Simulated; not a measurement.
2 trial structures of HgBr2

2 cells of HgBr2 were relaxed with r2SCAN+rVV10. Computed values for non-magnetic cells; some structures come from databases, others from prototypes and may be hypothetical.

3R-MoS2 type:
```
CELL_PARAMETERS angstrom
1.93827 1.11906 6.63414
-1.93827 1.11906 6.63414
0.00000 -2.23812 6.63414
ATOMIC_POSITIONS crystal
Hg 0.00002 0.00002 0.00002
Br 0.42194 0.42194 0.42194
Br 0.24471 0.24471 0.24471
```

database Cmc2_1 (6 atoms):
```
CELL_PARAMETERS angstrom
2.20451 -3.42923 0.00000
2.20451 3.42923 0.00000
0.00000 0.00000 12.51520
ATOMIC_POSITIONS crystal
Hg 0.83807 0.16193 0.49600
Hg 0.16193 0.83807 0.99600
Br 0.11188 0.88812 0.36438
Br 0.88812 0.11188 0.86438
Br 0.43592 0.56408 0.12762
Br 0.56408 0.43592 0.62762
```

Energies are counted from the lowest cell, each relaxed with the functional named (k spacing about 0.3 1/Å); gaps are on the r2SCAN+rVV10 cells (d direct, i indirect).
```csv
structure,space group,volume (Å³/atom),"E, r2SCAN+rVV10 (meV/atom)","E, PBE-D3(BJ) (meV/atom)","E, PBE-D4 (meV/atom)","gap, PBE (eV)","gap, r2SCAN (eV)","gap, HSE06 (eV)","gap, PBE0 (eV)"
3R-MoS2 type,R3m,28.78,119,113,113,1.20 i (Γ–S₀ (0.60) → Γ),1.57 i (Γ–S₀ (0.59) → Γ),2.17 i (Γ–S₀ (0.59) → Γ),2.84 i (Γ–S₀ (0.59) → Γ)
database Cmc2_1 (6 atoms),Cmc2_1,31.54,0,0,0,2.20 i (Γ–Y (0.70) → Γ),2.62 i (Γ–Y (0.68) → Γ),3.31 i (Γ–Y (0.68) → Γ),4.01 i (Z → Γ)
```

Among these cells the lowest with r2SCAN+rVV10 is database Cmc2_1 (6 atoms), 119 meV an atom below the next, 3R-MoS2 type. Other structures, not computed here, could lie lower. PBE-D3(BJ), PBE-D4 agree on the lowest cell.

Against database Cmc2_1 (6 atoms) (HSE06 gap 3.31 eV): 3R-MoS2 type -1.14 eV at -8.7 % volume.

Spin-orbit coupling is left out; in compounds of Pb, Bi, Tl or Hg it can lower a gap by up to about 1 eV, split its edges or invert the bands.

Where an edge lies off the special points, it is a point of the mesh or the k point where a search put PBE's edge or least direct gap, reused for the other functionals, whose own edges may lie a little apart.

The meshes of the hybrids are coarse, so their gaps aren't converged to the digits shown.

Time and hardware: 16 timed runs behind this (inputs of 3 to 6 atoms) needed 14 s to 8.1 min of wall time each (median 50 s), on 2 threads of AMD EPYC 7R13 (Zen 3) or Arm Neoverse N1, plus one NVIDIA H100 GPU for 2 of the runs. Among them: PBE-D4 relaxation (2 runs), 14 to 21 s each on 2 threads; r2SCAN single point (2 runs), 23 to 29 s each on 2 threads; r2SCAN+rVV10 relaxation (2 runs), 2.5 to 2.8 min each on 2 threads; HSE06 single point (2 runs), 57 s to 8 min each on 2 threads, plus one NVIDIA H100 GPU for one of the runs. Each time covers all that its run computed. The hosts were shared with other jobs. The program was a development build.
